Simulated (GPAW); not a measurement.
# Te2Pd (Merenskyite) (P-3m1) in GPAW: a series of runs, part 2 of 2

GPAW 26.7.0. The steps go on from the part before.

## 3. Band structure, RPBE

run.py reads:

```python
from ase import Atoms
from ase.dft.bandgap import bandgap
from ase.io import write
from ase.units import Bohr, GPa
from gpaw import GPAW, PW
from gpaw.elf import elf_from_dft_calculation

atoms = Atoms(['Te', 'Te', 'Pd'],
              cell=[[4.0365, 0.0, 0.0],
                    [-2.01825, 3.4957115424, 0.0],
                    [0.0, 0.0, 5.1262]],
              scaled_positions=[[0.6666666667, 0.3333333333, 0.75],
                                [0.3333333333, 0.6666666667, 0.25],
                                [0.0, 0.0, 0.0]],
              pbc=True)

calc = GPAW(mode=PW(600),
            xc='RPBE',
            kpts={'size': (8, 8, 5), 'gamma': True},
            occupations={'name': 'fermi-dirac', 'width': 0.05},
            nbands=26,
            convergence={'density': 1e-05, 'energy': 1e-05},
            maxiter=150,
            txt='gpaw.txt')
atoms.calc = calc
energy = atoms.get_potential_energy()
forces = atoms.get_forces()
stress = atoms.get_stress()
calc.write('gs.gpw')
write('result.traj', atoms)
print(f'Energy: {energy:.6f} eV')
print('Forces (eV/A):')
print(forces.round(4))
print('Stress (GPa):', (stress / GPa).round(3))
print('Fermi level:', round(calc.get_fermi_level(), 4), 'eV')
print(f'Gap: {bandgap(calc)[0]:.4f} eV, direct: {bandgap(calc, direct=True)[0]:.4f} eV')

# fields on the real-space grid
write('density.cube', atoms, data=calc.get_pseudo_density() * Bohr**3)
write('potential.cube', atoms, data=calc.get_electrostatic_potential())
write('elf.cube', atoms, data=elf_from_dft_calculation(calc).data)

path = atoms.cell.bandpath('GMKGALHA,LM,KH', npoints=80, eps=1e-4)
bs_calc = calc.fixed_density(kpts=path, symmetry='off', nbands=42,
                             convergence={'bands': 'CBM+6.0', 'eigenstates': 1e-6}, txt='bands.txt')
bs = bs_calc.band_structure()
bs.write('bs.json')
print(f'Gap on the path: {bandgap(bs_calc)[0]:.4f} eV')
```

Potentials or basis: the program's PAW data sets (release 1.2.1) made for this functional, pw.

Run with:

```sh
OMP_NUM_THREADS=1 python run.py
```

gpaw.txt:

```text
__  _  _
 | _ |_)|_||  |
 |__||  | ||/\| - 26.7.0

Input parameters:
  mode=PW(ecut=600.0),
  convergence={'density': 1e-05, 'energy': 1e-05},
  kpts=MonkhorstPack(size=(8, 8, 5), gamma=True),
  maxiter=150,
  nbands=26,
  occupations=Occupations(name='fermi-dirac', width=0.05),
  xc=XC(name='RPBE')

Diagonalizing LCAO Hamiltonian
Converting LCAO to pw mode

             Te

         Te

       Pd

Atoms  # Å, Bohr magnetons
|   | symbol |         x |        y |        z |    initial magnetic moments |
|---|--------|-----------|----------|----------|-----------------------------|
| 0 |     Te |  2.018250 | 1.165237 | 3.844650 | ( 0.0000,  0.0000,  0.0000) |
| 1 |     Te | -0.000000 | 2.330474 | 1.281550 | ( 0.0000,  0.0000,  0.0000) |
| 2 |     Pd |  0.000000 | 0.000000 | 0.000000 | ( 0.0000,  0.0000,  0.0000) |

Unit cell  # Å
| periodic |         x |        y |        z |  lengths |     angles |
|----------|-----------|----------|----------|----------|------------|
|      yes |  4.036500 | 0.000000 | 0.000000 | 4.036500 |  90.000000 |
|      yes | -2.018250 | 3.495712 | 0.000000 | 4.036500 |  90.000000 |
|      yes |  0.000000 | 0.000000 | 5.126200 | 5.126200 | 120.000000 |

Number of symmetries: 12
Symmetry operations  # r_c * U_cc + t_c -> r_c
|    | kind |            matrix            |
|----|------|------------------------------|
|  0 |  σ   |  1, 1, 0,  0,-1, 0,  0, 0, 1 |
|  1 |  S6  |  1, 1, 0, -1, 0, 0,  0, 0,-1 |
|  2 |  E   |  1, 0, 0,  0, 1, 0,  0, 0, 1 |
|  3 |  C2  |  1, 0, 0, -1,-1, 0,  0, 0,-1 |
|  4 |  C2  |  0, 1, 0,  1, 0, 0,  0, 0,-1 |
|  5 |  C3  |  0, 1, 0, -1,-1, 0,  0, 0, 1 |
|  6 |  S6  |  0,-1, 0,  1, 1, 0,  0, 0,-1 |
|  7 |  σ   |  0,-1, 0, -1, 0, 0,  0, 0, 1 |
|  8 |  σ   | -1, 0, 0,  1, 1, 0,  0, 0, 1 |
|  9 |  i   | -1, 0, 0,  0,-1, 0,  0, 0,-1 |
| 10 |  C3  | -1,-1, 0,  1, 0, 0,  0, 0, 1 |
| 11 |  C2  | -1,-1, 0,  0, 1, 0,  0, 0,-1 |

BZ-sampling:
  Number of BZ points: 320
  Number of IBZ points: 40

  Monkhorst-Pack size: [8, 8, 5]
  Monkhorst-Pack shift: [0.0625, 0.0625, 0.0]

K-points  # in reciprocal-cell coordinates
|     |                                coordinates |     weight |
|-----|--------------------------------------------|------------|
|   0 | (  0.00000000,   0.00000000,   0.00000000) | 0.00312500 |
|   1 | (  0.00000000,   0.00000000,   0.20000000) | 0.00625000 |
|   2 | (  0.00000000,   0.00000000,   0.40000000) | 0.00625000 |
|   3 | (  0.12500000,   0.00000000,  -0.40000000) | 0.01875000 |
|   4 | (  0.12500000,   0.00000000,  -0.20000000) | 0.01875000 |
[... 68 lines left out ...]
      core: 2.28  # [Å]
    projectors
    | kind |    occ | energy [eV] | rcut [Å] |
    |------|--------|-------------|----------|
    |   5s |  0.000 |      -3.225 |    1.228 |
    |   4p |  6.000 |     -51.131 |    1.360 |
    |   5p |  0.000 |      -0.373 |    1.360 |
    |   4d | 10.000 |      -3.964 |    1.228 |
    |    s |        |      23.987 |    1.228 |
    |    d |        |      23.247 |    1.228 |

    Using partial waves for Pd as LCAO basis

Reference energy: -506835.633536  # eV

eigensolver:
  PPCG
  Converge bands: occupied
  niter=2

density mixing:
  MSR1-Mixer
  Pratt-step length: 0.05
  Maximum mixing coefficient: 0.75
  Old densities: 10
  SVD Regularization: 0.005
  Good broyden scale: 1.0
  Trust region scale: 1.0
  Backstep threshold: 4.0
  History deletion threshold: 6.0
  Fourier metric: weight=20.0, sigma=0.015

occupation numbers:
  Fermi-Dirac:
    width: 0.0500  # eV

poisson solver:
  ecut: 4800.0  # eV

xc functional:
  name: RPBE with 2 nearest neighbor stencil

convergence criteria:
- Maximum integral of absolute [dens]ity change: 1e-05 electrons / valence electron
- Maximum [total energy] change in last 3 cyles: 1e-05 eV / valence electron
- Maximum integral of absolute [eigenst]ate change: 4e-08 eV^2 / valence electron
maximum number of iterations: 150

SCF iterations
|iter     | |      energy | eigst |  dens |
|---------|-|-------------|-------|-------|
|iter:   1| |  -12.807550 | +0.41 |       |
|iter:   2| |  -11.107858 | -1.40 | -0.86 |
|iter:   3| |   -9.756553 | -1.03 | -1.01 |
|iter:   4| |   -9.724631 | -2.51 | -1.46 |
|iter:   5| |   -9.703598 | -2.64 | -1.63 |
|iter:   6| |   -9.703001 | -3.99 | -2.26 |
|iter:   7| |   -9.703067 | -4.79 | -2.80 |
|iter:   8| |   -9.703081c| -5.69 | -3.42 |
|iter:   9| |   -9.703082c| -6.80 | -3.98 |
|iter:  10| |   -9.703082c| -7.85c| -4.59 |
|iter:  11| |   -9.703082c| -8.01c| -5.30c|

Converged in 11 steps
Energy contributions relative to reference atoms: (reference = -506835.633536)

Energy contributions:
  Kinetic:          16.980858
  Coulomb:         -19.750438
  Zero:              0.120377
  External:          0.000000
  Xc:               -7.046358
  Entropy:          -0.015043
  Spinorbit:         0.000000
  ----------------------------
  Free energy:      -9.710604
  Extrapolated:     -9.703082

dipole moment: (-6.002315, -10.396315, -15.245420)  # |e|*Ang

Fermi level: 8.324
Eigenvalues  # (at kpt = [0.000, 0.000, 0.000])
| band index |      eig [eV] | occ [0-2] |
|------------|---------------|-----------|
|          0 |       -42.941 |     2.000 |
|        ... |               |           |
|          5 |         2.048 |     2.000 |
|          6 |         2.833 |     2.000 |
|          7 |         2.833 |     2.000 |
|          8 |         4.613 |     2.000 |
|          9 |         4.614 |     2.000 |
|         10 |         5.889 |     2.000 |
[... 8 lines left out ...]
|         19 |        14.642 |     0.000 |
|         20 |        17.929 |     0.000 |
|        ... |               |           |
|         25 |        19.012 |     0.000 |

No gap
No difference between direct/indirect transitions

Forces  # eV/Ang
|        x |       y |        z |
|----------|---------|----------|
| -0.00000 | 0.00000 | -1.00407 |  # Te   0
|  0.00000 | 0.00000 |  1.00407 |  # Te   1
|  0.00000 | 0.00000 |  0.00000 |  # Pd   2

Stress tensor  # eV/Ang^3
|         x |         y |         z |
|-----------|-----------|-----------|
| -0.056500 | -0.000000 |  0.000000 |
| -0.000000 | -0.056500 | -0.000000 |
|  0.000000 | -0.000000 | -0.045871 |

# Writing to gs.gpw (mode='')
```

stdout:

```text
Energy: -9.703082 eV
Forces (eV/A):
[[-0.      0.     -1.0041]
 [ 0.      0.      1.0041]
 [ 0.      0.      0.    ]]
Stress (GPa): [-9.052 -9.052 -7.349 -0.     0.    -0.   ]
Fermi level: 8.3242 eV
Gap: 0.0000 eV, direct: 0.0000 eV
Gap on the path: 0.0000 eV
```

Hardware: 1 thread of Arm Neoverse V2, shared host.

Results:

| Item | Value |
| --- | --- |
| Free energy | -9.7106 eV |
| Pressure | 8.5 GPa |
| Largest force | 1.004 eV/Å |
| Band gap along the path | none (metal or under the smearing width) |

Forces in eV/Å, atoms in the order of the input:
```
Te   0.000  0.000 -1.004
Te   0.000  0.000  1.004
Pd   0.000  0.000  0.000
```

Levels at the corners of the path, in eV from the Fermi level:
| point | band 10 | band 11 | band 12 | band 13 | band 14 | band 15 | band 16 | band 17 | band 18 | band 19 |
| --- | --- | --- | --- | --- | --- | --- | --- | --- | --- | --- |
| Γ | -3.71 | -2.44 | -0.23 | -0.23 | 0.81 | 0.81 | 1.74 | 3.01 | 5.32 | 6.32 |
| M | -3.53 | -3.43 | -3.29 | -3.00 | -2.52 | 0.12 | 2.34 | 3.74 | 5.91 | 6.24 |
| K | -4.20 | -3.60 | -1.91 | -1.91 | -1.64 | -0.38 | -0.38 | 3.96 | 6.71 | 7.63 |
| Γ | -3.71 | -2.44 | -0.23 | -0.23 | 0.81 | 0.81 | 1.74 | 3.01 | 5.32 | 6.32 |
| A | -3.74 | -1.91 | -0.89 | -0.88 | -0.88 | 1.82 | 1.82 | 4.57 | 5.38 | 5.38 |
| L | -3.55 | -3.43 | -3.08 | -2.33 | -0.38 | 0.37 | 1.25 | 4.81 | 5.19 | 7.00 |
| H | -3.92 | -3.72 | -3.47 | -2.78 | -2.78 | 2.40 | 2.40 | 7.21 | 7.27 | 7.27 |
| A | -3.74 | -1.91 | -0.89 | -0.88 | -0.88 | 1.82 | 1.82 | 4.57 | 5.38 | 5.38 |
| L | -3.55 | -3.43 | -3.08 | -2.33 | -0.38 | 0.37 | 1.25 | 4.81 | 5.19 | 7.00 |
| M | -3.53 | -3.43 | -3.29 | -3.00 | -2.52 | 0.12 | 2.34 | 3.74 | 5.91 | 6.24 |
| K | -4.20 | -3.60 | -1.91 | -1.91 | -1.64 | -0.38 | -0.38 | 3.96 | 6.71 | 7.63 |
| H | -3.92 | -3.72 | -3.47 | -2.78 | -2.78 | 2.40 | 2.40 | 7.21 | 7.27 | 7.27 |

Caveat: spin-orbit coupling is left out, which moves the levels of the heavy elements; the cell's inner coordinates are idealised or old, which leaves forces on the atoms.

## 4. Band structure, revPBE

run.py reads:

```python
from ase.dft.bandgap import bandgap
from ase.io import read, write
from ase.units import GPa
from gpaw import GPAW, PW

atoms = read('Te2Pd.xyz')

calc = GPAW(mode=PW(600),
            xc='revPBE',
            kpts={'size': (8, 8, 5), 'gamma': True},
            occupations={'name': 'fermi-dirac', 'width': 0.05},
            nbands=26,
            convergence={'density': 1e-05, 'energy': 1e-05},
            maxiter=150,
            txt='gpaw.txt')
atoms.calc = calc
energy = atoms.get_potential_energy()
forces = atoms.get_forces()
stress = atoms.get_stress()
calc.write('gs.gpw')
write('result.traj', atoms)
print(f'Energy: {energy:.6f} eV')
print('Forces (eV/A):')
print(forces.round(4))
print('Stress (GPa):', (stress / GPa).round(3))
print('Fermi level:', round(calc.get_fermi_level(), 4), 'eV')
print(f'Gap: {bandgap(calc)[0]:.4f} eV, direct: {bandgap(calc, direct=True)[0]:.4f} eV')

path = atoms.cell.bandpath('GMKGALHA,LM,KH', npoints=60, eps=1e-4)
bs_calc = calc.fixed_density(kpts=path, symmetry='off', nbands=42,
                             convergence={'bands': 'CBM+6.0', 'eigenstates': 1e-6}, txt='bands.txt')
bs = bs_calc.band_structure()
bs.write('bs.json')
print(f'Gap on the path: {bandgap(bs_calc)[0]:.4f} eV')
```

Te2Pd.xyz reads:

```xyz
3
Lattice="4.0365000000 0.0000000000 0.0000000000 -2.0182500000 3.4957115424 0.0000000000 0.0000000000 0.0000000000 5.1262000000" Properties=species:S:1:pos:R:3 pbc="T T T"
Te     2.0182500002      1.1652371807      3.8446500000
Te    -0.0000000002      2.3304743617      1.2815500000
Pd     0.0000000000      0.0000000000      0.0000000000
```

Run with:

```sh
OMP_NUM_THREADS=1 python run.py
```

It converged, with:

```
Free energy             : -9.9431 eV
Pressure                : 7.9 GPa
Largest force           : 0.977 eV/Å
Band gap along the path : none (metal or under the smearing width)
```

Forces in eV/Å, atoms in the order of the input:
```
Te   0.000  0.000 -0.977
Te   0.000  0.000  0.977
Pd   0.000  0.000  0.000
```

Stress tensor (GPa, compression positive):
```
8.40 0.00 0.00
0.00 8.40 0.00
0.00 0.00 6.79
```

Levels at the corners of the path, in eV from the Fermi level:
```tsv
point	band 12	band 13	band 14	band 15	band 16	band 17
Γ	-0.23	-0.23	0.81	0.81	1.74	3.00
M	-3.29	-3.00	-2.52	0.12	2.34	3.74
K	-1.91	-1.91	-1.64	-0.38	-0.38	3.95
Γ	-0.23	-0.23	0.81	0.81	1.74	3.00
A	-0.90	-0.88	-0.88	1.82	1.82	4.57
L	-3.08	-2.33	-0.39	0.37	1.24	4.79
H	-3.47	-2.77	-2.77	2.40	2.40	7.21
A	-0.90	-0.88	-0.88	1.82	1.82	4.57
L	-3.08	-2.33	-0.39	0.37	1.24	4.79
M	-3.29	-3.00	-2.52	0.12	2.34	3.74
K	-1.91	-1.91	-1.64	-0.38	-0.38	3.95
H	-3.47	-2.77	-2.77	2.40	2.40	7.21
```

Caveat: spin-orbit coupling is left out, which moves the levels of the heavy elements; the cell's inner coordinates are idealised or old, which leaves forces on the atoms.

## 5. The runs side by side

| level | potentials or basis | spin | k mesh | band points | spin axis theta (degrees) | spin axis phi (degrees) | soc after scf | pressure (GPa) | largest force (eV/Å) |
| --- | --- | --- | --- | --- | --- | --- | --- | --- | --- |
| PBEsol | PAW data sets generated in the run's folder for this functional, pw | SOC, no magnetisation | 6 × 6 × 4 | 100 | 54.7 | 45 | second variation | 1.8 | 0.68 |
| RPBE | the program's PAW data sets (release 1.2.1) made for this functional, pw | off | 8 × 8 × 5 | 80 | - | - | - | 8.5 | 1.00 |
| revPBE | the program's PAW data sets (release 1.2.1) made for this functional, pw | off | 8 × 8 × 5 | 60 | - | - | - | 7.9 | 0.98 |

Alike in all rows: task band structure; cell as given; cutoff (eV) 600; smearing fermi-dirac 0.05 eV.

Caveats: the cell's inner coordinates are idealised or old, which leaves forces on the atoms; spin-orbit coupling is left out, which moves the levels of the heavy elements (some runs); spin-orbit coupling was added after a scalar SCF, so levels and gaps hold it while energy, forces, pressure and moments don't (some runs); this program's spin-orbit splittings come out too wide for heavy elements (some runs).

Total energies depend on the potentials used, so only differences within one code and one set of settings carry meaning.
